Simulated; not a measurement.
**SiO2: a test of stability by relaxation**

Aim: for SiO2, break the symmetry and see whether a relaxation comes back.

Computed with an electronic-structure code (DFT PBE, scalar-relativistic, plane waves, PAW, unless a step's input says otherwise).

1 further run of the same task is left out (set aside as unsound or not needed).

## Step 1: Starting point

The structure is tetragonal, space group P4_2/mnm (No. 136). The conventional cell has a = 4.236 Å, b = 4.236 Å, c = 2.690 Å, α = 90.00°, β = 90.00°, γ = 90.00°. Si (site symmetry mmm) has 6 O at 1.77 to 1.84 Å as nearest neighbours. Around O (site symmetry m2m) lie 3 Si at 1.77 to 1.84 Å.

Coordinates:

```
CELL_PARAMETERS angstrom
4.23612 0.00000 0.00000
0.00000 4.23612 0.00000
0.00000 0.00000 2.69048
ATOMIC_POSITIONS crystal
Si 0.50000 0.50000 0.50000
Si 0.00000 0.00000 0.00000
O 0.69302 0.69302 0.00000
O 0.19302 0.80698 0.50000
O 0.30698 0.30698 0.00000
O 0.80698 0.19302 0.50000
```

It goes back to an entry of the Materials Project, which need not be the stable form.

This cell was relaxed beforehand with the same method: volume 8.05 Å³/atom, gap on the mesh 5.04 eV.

## Step 2: The reference cell

The reference gives a free energy of -3547.0190 eV, pressure 0.00 GPa, largest force 0.000 eV/Å and gap on the mesh 5.04 eV. It was computed beforehand with the settings of the runs below.

## Step 3: The disturbance

Atom 5 moved 0.06 Å. Displacements in the unstrained cell, with the mean shift removed:

| atom | ux (Å) | uy (Å) | uz (Å) |
| --- | --- | --- | --- |
| Si1 | -0.007 | 0.005 | 0.006 |
| Si2 | -0.007 | 0.005 | 0.006 |
| O3 | -0.007 | 0.005 | 0.006 |
| O4 | -0.007 | 0.005 | 0.006 |
| O5 | 0.033 | -0.026 | -0.028 |
| O6 | -0.007 | 0.005 | 0.006 |

## Step 4: The disturbed cell, one point

The input, input.yaml:

```yaml
crystal:
  lattice:
    - [4.2361165349, 0.0, 0.0]
    - [0.0, 4.2361165349, 0.0]
    - [0.0, 0.0, 2.6904781066]
  atoms:
    - { symbol: Si, position: [0.4984531087, 0.5012044018, 0.5020704472] }
    - { symbol: Si, position: [-0.0015468913, 0.0012044018, 0.0020704472] }
    - { symbol: O, position: [0.6914683253, 0.6942196184, 0.0020704472] }
    - { symbol: O, position: [0.1914683253, 0.8081891852, 0.5020704472] }
    - { symbol: O, position: [0.3147192399, 0.3009627743, -0.0103522361] }
    - { symbol: O, position: [0.8054378921, 0.1942196184, 0.5020704472] }
basis:
  ecutwfc: 420
kpoints:
  mp_grid: { grid: [6, 6, 8] }
hamiltonian:
  xc: pbe
scf:
  occupations: { method: gaussian, width: 0.05 }
output:
  forces: true
  stress: true
  eigenvalues: true
```

The run is started by

```sh
$ dft run input.yaml --threads 1 --pin off --max-ram 2560MiB --backend cpu --events-out ev --progress --plain --runs-dir out
```

The session goes on with these runs: relaxation of the disturbed structure.

Q: Predict the outcome of this session. Wanted: end of the relaxation, from the reference; final space group; volume change.

As calculated:

| quantity | value |
| --- | --- |
| cost of the disturbance | 4.1 meV/atom |
| end of the relaxation, from the reference | +0.0 meV/atom |
| final space group | P4_2/mnm (tolerance 0.05 Å; reference P4_2/mnm) |
| volume change | -0.00 % |

What this shows: The relaxation returns to the undisturbed structure, within 1.5 meV/atom: a sign of a true local minimum against this disturbance.

Wall time of the runs with 6 atoms in the input, where recorded: PBE single point (2 runs), 3.5 to 16 s each; PBE cell relaxation (2 runs), 57 to 87 s each. They ran on one thread of AMD EPYC 7571 or Arm Neoverse V2. The times give a sense of scale, and aren't a controlled comparison. The hosts were shared, and the program was a development build.
